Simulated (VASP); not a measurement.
# GaSb: thermal conductivity by Green and Kubo

GaSb, F-43m (no. 216), 216 atoms in the cell. PBE, molecular dynamics; PAW potentials Sb, Ga (PBE set).

Ensemble: NVE; Target temperature (K): 500; Forces from: machine-learned force field; Force field trained on: 32 atoms, 2x2x2 mesh.

## Input

INCAR.step1:
```
SYSTEM = GaSb
IBRION = 0 ; ISIF = 2
ISYM = 0 ; LANGEVIN_GAMMA = 10 10
MDALGO = 3 ; ML_LMLFF = .True.
ML_MODE = run ; ML_OUTBLOCK = 10
NSW = 4000 ; POTIM = 3.0
RANDOM_SEED = 138099 0 0 ; TEBEG = 500
TEEND = 500
```

INCAR.step2:
```
SYSTEM = GaSb
ANDERSEN_PROB = 0.0 ; IBRION = 0
ISIF = 2 ; ISYM = 0
MDALGO = 1 ; ML_LHEAT = .True.
ML_LMLFF = .True. ; ML_MODE = run
ML_OUTBLOCK = 4 ; NSW = 60000
POTIM = 3.0 ; RANDOM_SEED = 138099 0 0
TEBEG = 500 ; TEEND = 500
```

KPOINTS:
```
k-points
0
Gamma
  1 1 1
```

POSCAR.step1:
```
GaSb
1.0
   18.3540000000      0.0000000000      0.0000000000
    0.0000000000     18.3540000000      0.0000000000
    0.0000000000      0.0000000000     18.3540000000
Sb Ga
108 108
Direct
    0.0833333333      0.0833333333      0.0833333333
    0.0833333333      0.0833333333      0.4166666667
    0.0833333333      0.0833333333      0.7500000000
    0.0833333333      0.4166666667      0.0833333333
    0.0833333333      0.4166666667      0.4166666667
    0.0833333333      0.4166666667      0.7500000000
    0.0833333333      0.7500000000      0.0833333333
    0.0833333333      0.7500000000      0.4166666667
    0.0833333333      0.7500000000      0.7500000000
    0.4166666667      0.0833333333      0.0833333333
    0.4166666667      0.0833333333      0.4166666667
    0.4166666667      0.0833333333      0.7500000000
    0.4166666667      0.4166666667      0.0833333333
    0.4166666667      0.4166666667      0.4166666667
    0.4166666667      0.4166666667      0.7500000000
    0.4166666667      0.7500000000      0.0833333333
    0.4166666667      0.7500000000      0.4166666667
    0.4166666667      0.7500000000      0.7500000000
    0.7500000000      0.0833333333      0.0833333333
    0.7500000000      0.0833333333      0.4166666667
    0.7500000000      0.0833333333      0.7500000000
    0.7500000000      0.4166666667      0.0833333333
    0.7500000000      0.4166666667      0.4166666667
    0.7500000000      0.4166666667      0.7500000000
    0.7500000000      0.7500000000      0.0833333333
    0.7500000000      0.7500000000      0.4166666667
    0.7500000000      0.7500000000      0.7500000000
    0.0833333333      0.2500000000      0.2500000000
    0.0833333333      0.2500000000      0.5833333333
    0.0833333333      0.2500000000      0.9166666667
    0.0833333333      0.5833333333      0.2500000000
    0.0833333333      0.5833333333      0.5833333333
    0.0833333333      0.5833333333      0.9166666667
    0.0833333333      0.9166666667      0.2500000000
    0.0833333333      0.9166666667      0.5833333333
    0.0833333333      0.9166666667      0.9166666667
    0.4166666667      0.2500000000      0.2500000000
    0.4166666667      0.2500000000      0.5833333333
    0.4166666667      0.2500000000      0.9166666667
    0.4166666667      0.5833333333      0.2500000000
    0.4166666667      0.5833333333      0.5833333333
    0.4166666667      0.5833333333      0.9166666667
    0.4166666667      0.9166666667      0.2500000000
    0.4166666667      0.9166666667      0.5833333333
    0.4166666667      0.9166666667      0.9166666667
    0.7500000000      0.2500000000      0.2500000000
    0.7500000000      0.2500000000      0.5833333333
    0.7500000000      0.2500000000      0.9166666667
    0.7500000000      0.5833333333      0.2500000000
    0.7500000000      0.5833333333      0.5833333333
    0.7500000000      0.5833333333      0.9166666667
    0.7500000000      0.9166666667      0.2500000000
    0.7500000000      0.9166666667      0.5833333333
    0.7500000000      0.9166666667      0.9166666667
    0.2500000000      0.0833333333      0.2500000000
    0.2500000000      0.0833333333      0.5833333333
    0.2500000000      0.0833333333      0.9166666667
    0.2500000000      0.4166666667      0.2500000000
    0.2500000000      0.4166666667      0.5833333333
    0.2500000000      0.4166666667      0.9166666667
    0.2500000000      0.7500000000      0.2500000000
    0.2500000000      0.7500000000      0.5833333333
    0.2500000000      0.7500000000      0.9166666667
    0.5833333333      0.0833333333      0.2500000000
    0.5833333333      0.0833333333      0.5833333333
    0.5833333333      0.0833333333      0.9166666667
    0.5833333333      0.4166666667      0.2500000000
    0.5833333333      0.4166666667      0.5833333333
    0.5833333333      0.4166666667      0.9166666667
[... 95 lines left out ...]
    0.1666666667      0.0000000000      0.8333333333
    0.1666666667      0.3333333333      0.1666666667
    0.1666666667      0.3333333333      0.5000000000
    0.1666666667      0.3333333333      0.8333333333
    0.1666666667      0.6666666667      0.1666666667
    0.1666666667      0.6666666667      0.5000000000
    0.1666666667      0.6666666667      0.8333333333
    0.5000000000      0.0000000000      0.1666666667
    0.5000000000      0.0000000000      0.5000000000
    0.5000000000      0.0000000000      0.8333333333
    0.5000000000      0.3333333333      0.1666666667
    0.5000000000      0.3333333333      0.5000000000
    0.5000000000      0.3333333333      0.8333333333
    0.5000000000      0.6666666667      0.1666666667
    0.5000000000      0.6666666667      0.5000000000
    0.5000000000      0.6666666667      0.8333333333
    0.8333333333      0.0000000000      0.1666666667
    0.8333333333      0.0000000000      0.5000000000
    0.8333333333      0.0000000000      0.8333333333
    0.8333333333      0.3333333333      0.1666666667
    0.8333333333      0.3333333333      0.5000000000
    0.8333333333      0.3333333333      0.8333333333
    0.8333333333      0.6666666667      0.1666666667
    0.8333333333      0.6666666667      0.5000000000
    0.8333333333      0.6666666667      0.8333333333
    0.1666666667      0.1666666667      0.0000000000
    0.1666666667      0.1666666667      0.3333333333
    0.1666666667      0.1666666667      0.6666666667
    0.1666666667      0.5000000000      0.0000000000
    0.1666666667      0.5000000000      0.3333333333
    0.1666666667      0.5000000000      0.6666666667
    0.1666666667      0.8333333333      0.0000000000
    0.1666666667      0.8333333333      0.3333333333
    0.1666666667      0.8333333333      0.6666666667
    0.5000000000      0.1666666667      0.0000000000
    0.5000000000      0.1666666667      0.3333333333
    0.5000000000      0.1666666667      0.6666666667
    0.5000000000      0.5000000000      0.0000000000
    0.5000000000      0.5000000000      0.3333333333
    0.5000000000      0.5000000000      0.6666666667
    0.5000000000      0.8333333333      0.0000000000
    0.5000000000      0.8333333333      0.3333333333
    0.5000000000      0.8333333333      0.6666666667
    0.8333333333      0.1666666667      0.0000000000
    0.8333333333      0.1666666667      0.3333333333
    0.8333333333      0.1666666667      0.6666666667
    0.8333333333      0.5000000000      0.0000000000
    0.8333333333      0.5000000000      0.3333333333
    0.8333333333      0.5000000000      0.6666666667
    0.8333333333      0.8333333333      0.0000000000
    0.8333333333      0.8333333333      0.3333333333
    0.8333333333      0.8333333333      0.6666666667
```

Commands (each step's output is kept before the next begins):
```
cat potpaw_PBE.64/Sb/POTCAR potpaw_PBE.64/Ga/POTCAR > POTCAR
cp ../ML_FF ML_FF
cp INCAR.step1 INCAR
cp POSCAR.step1 POSCAR
mpirun -np 8 vasp_std > vasp.out
cp CONTCAR POSCAR
cp ../ML_FF ML_FF
cp INCAR.step2 INCAR
mpirun -np 8 vasp_std > vasp.out
```

## Result

- Thermal conductivity (W/(m K)): 2.42
- Spread over the three directions (W/(m K)): 0.47
- Mean temperature (K): 506

Running integral:

| Time (fs) | Conductivity (W/(m K)) |
|---|---|
| 0 | 0.00 |
| 1524 | -3.62 |
| 3060 | -0.33 |
| 4584 | 3.23 |
| 6120 | 2.86 |
| 7644 | 0.74 |
| 9180 | 0.83 |
| 10704 | 2.83 |
| 12240 | 3.22 |
| 13764 | 2.36 |

ML_HEAT:
```
NSTEP=         4 QXYZ= -0.11701516E+00  0.39346399E+00 -0.14043069E-01
 NSTEP=         8 QXYZ= -0.27330924E-01  0.43518886E+00 -0.19487161E-01
 NSTEP=        12 QXYZ=  0.57343528E-01  0.36540842E+00 -0.14594103E-01
 NSTEP=        16 QXYZ=  0.11157421E+00  0.19576139E+00  0.13153363E-01
 NSTEP=        20 QXYZ=  0.11965841E+00 -0.30511750E-01  0.68972105E-01
 NSTEP=        24 QXYZ=  0.11111402E+00 -0.22827966E+00  0.12371688E+00
 NSTEP=        28 QXYZ=  0.11554470E+00 -0.32454039E+00  0.14647712E+00
 NSTEP=        32 QXYZ=  0.98138912E-01 -0.32435969E+00  0.12817836E+00
 NSTEP=        36 QXYZ=  0.25176133E-01 -0.25018704E+00  0.69099755E-01
 NSTEP=        40 QXYZ= -0.88799434E-01 -0.13537283E+00 -0.12795634E-01
 NSTEP=        44 QXYZ= -0.20847946E+00 -0.14438871E-01 -0.78263074E-01
 NSTEP=        48 QXYZ= -0.27793095E+00  0.11495066E+00 -0.10293136E+00
[... further steps ...]
```

Limits: the forces come from a machine-learned force field (ML_FF) trained on 32 atoms, 2x2x2 mesh in a run that isn't shown, not from a calculation at each step; one short run of one cell: the integral has hardly settled, and the value can be off by half or more.

VASP 6.6.1 took 366 s on 8 cores (Intel Xeon Platinum 8559C (Emerald Rapids)), a shared host.
